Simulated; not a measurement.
How much do the gradients of ZrO2 with La replacing Zr depend on the method?

Cell: a supercell of ZrO2 (fluorite type, Fm-3m) built from a Materials Project structure (computed, not necessarily an observed phase), with the ions relaxed around the defect (PBE).

Space group Fm-3m (No. 225); a = 10.1803 Å.

```
site  Wyckoff  site symmetry       x       y       z
  La       4a           m-3m  0.0000  0.0000  0.0000
 Zr2      24d           m.mm  0.2500  0.2500  0.0000
 Zr8       4b           m-3m  0.5000  0.5000  0.5000
  O9      32f            .3m  0.1332  0.1332  0.1332
 O12      32f            .3m  0.6228  0.3772  0.3772
```

One atom of each set is listed; the run and its k-mesh use a cell of 24 atoms with edges of 7.20, 7.20, 7.20 Å.

First run. The numbers come from a DFT calculation (PBE, plane waves and PAW, scalar-relativistic, 420 eV cutoff, Γ-centred 3×3×3 k-points, Fermi–Dirac smearing 0.01 eV, cell charge -1).

| site | V_zz (10²¹ V/m²) | η |
| --- | --- | --- |
| La | 0.00 | – |
| Zr2 | -3.40 | 0.76 |
| O9 | -1.66 | 0.00 |
| O12 | -1.56 | 0.00 |

Second run. The same atoms and settings, except that the functional is r2SCAN and the cutoff is 500 eV.

Problem. What does the second run give?

Solution. 

| site | V_zz | η | change of V_zz |
| --- | --- | --- | --- |
| La | 0.00 | – | 0.00 |
| Zr2 | -3.43 | 0.79 | -0.03 |
| O9 | -1.80 | 0.00 | -0.14 |
| O12 | -1.61 | 0.00 | -0.05 |

The largest change of V_zz is on O9, from -1.66 to -1.80. In per cent, |V_zz| changes by +1 on Zr, +3 to +8 on O (all sites that start above 0.5). Other sites without a gradient aren't listed.

The defect repeats with the cell of 24 atoms, so it feels its images: sites between two images don't show the values beside a lone defect, and zeros or small values of η there can come from the images' arrangement. The relaxation keeps the site symmetry m-3m of the start, so the impurity can't leave its site; a start off the site could end lower. This high-symmetry form of ZrO2 is unstable when cold, to shifts of the oxygen columns, towards the tetragonal form. The symmetry of the cell holds that distortion back, wholly or in part, and it would change the field gradients, the more the larger the distortion. A uniform background compensates the cell's charge. Without spin–orbit coupling (the program notes it for La and Zr) the gradients can shift by some per cent, and by up to a factor of two, as the program warns.
For the first run: The cell keeps the host's lattice, where the PBE pressure is 11 GPa (in a charged cell this depends on the convention for the mean potential).
For the second run: The cell keeps the host's lattice, where the r2SCAN pressure is 8 GPa (in a charged cell this depends on the convention for the mean potential).

Of two timed runs behind this (inputs of 24 atoms), the shorter took 37 s of wall time and the longer 53 s, on one thread of Arm Neoverse V2. Launch command: `dft run input.yaml --threads 1 --pin off --max-ram 2560MiB --backend cpu --events-out ev --progress --plain --runs-dir out`. The machines were shared with other jobs. The program was a development build.
